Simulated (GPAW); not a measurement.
Crystal: YHg.

```xyz
2
Lattice="3.6800 0.0000 0.0000 0.0000 3.6800 0.0000 0.0000 0.0000 3.6800" Properties=species:S:1:pos:R:3 pbc="T T T"
Hg    0.0000    0.0000    0.0000
Y     1.8400    1.8400    1.8400
```

| Property | Result |
| --- | --- |
| Program | GPAW 26.7.0 |
| Task | relaxation of cell and atoms |
| Functional | revPBE |
| Potentials or basis | the program's PAW data sets (release 1.2.1) made for this functional |
| Cutoff | 600 eV |
| Basis | pw |
| k mesh | 7 × 7 × 7 |
| Occupations | fermi-dirac, width 0.05 eV |
| Spin | no spin polarisation |

At the start: pressure 4.5 GPa; volume 24.92 Å³/atom.

Problem. How do energy, volume and symmetry change on relaxing?

Solution. Over 4 steps the energy falls by 22.2 meV/atom and the volume is 26.57 Å³/atom (+6.6 %); space group Pm-3m (No. 221, to 0.05 Å).

Step by step:
```
step  energy change (eV)  largest force (eV/Å)  pressure (GPa)  volume (Å³)
   1              0.0000                0.0000            4.54        49.84
   2             -0.0188                0.0000            3.36        50.60
   3             -0.0442                0.0000            0.22        52.96
   4             -0.0444                0.0000            0.01        53.14
```

Final structure:
```
Hg Y
1.0
     3.75954    0.00000    0.00000
     0.00000    3.75954    0.00000
     0.00000    0.00000    3.75954
Hg Y
1 1
Cartesian
  0.0000 0.0000 0.0000
  1.8798 1.8798 1.8798
```

Caveat: the real-space grid changes only in steps as the cell moves.

Timing: the revPBE cell relaxation behind this (2 atoms in its input) needed 52 s of wall time on one thread of Arm Neoverse V2. The host was shared with other jobs.
